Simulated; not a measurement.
Mo2C: equation of state with LDA

Crystal: Mo2C.

```xyz
3
Lattice="3.0560 0.0000 0.0000 -1.5280 2.6466 0.0000 0.0000 0.0000 4.6390" Properties=species:S:1:pos:R:3 pbc="T T T"
Mo    1.5280    0.8822    3.4803
Mo    0.0000    1.7644    1.1587
C     0.0000    0.0000    2.3195
```

The cell comes from a database or a generator and needn't be the stable form of this composition.

```json
{"Program": "unnamed code", "Task": "equation of state", "Functional": "LDA", "Potentials or basis": "all-electron LAPW, scalar-relativistic", "Basis error allowed": "0.002 eV/atom", "k mesh": "10 × 10 × 6", "Occupations": "fermi-dirac, width 0.05 eV", "Spin": "no spin polarisation"}
```

* Equilibrium volume: 12.09 Å³/atom
* Bulk modulus at fixed shape and positions: 333 GPa
* Pressure derivative of the bulk modulus: 4.3

Energy against volume, from the lowest point:
```
volume (Å³/atom)  energy (meV/atom)
          11.757               9.36
          12.007               0.00
          12.257               1.80
          12.507              13.61
          12.757              34.38
          13.007              63.19
          13.257              99.18
```

All runs of the series together: 100 s on 2 threads of Arm Neoverse V2, with other jobs on the host.

Caveat: the cell was scaled at fixed shape and fractional positions, which overstates the stiffness of a crystal with free parameters, most of all of layers and chains.
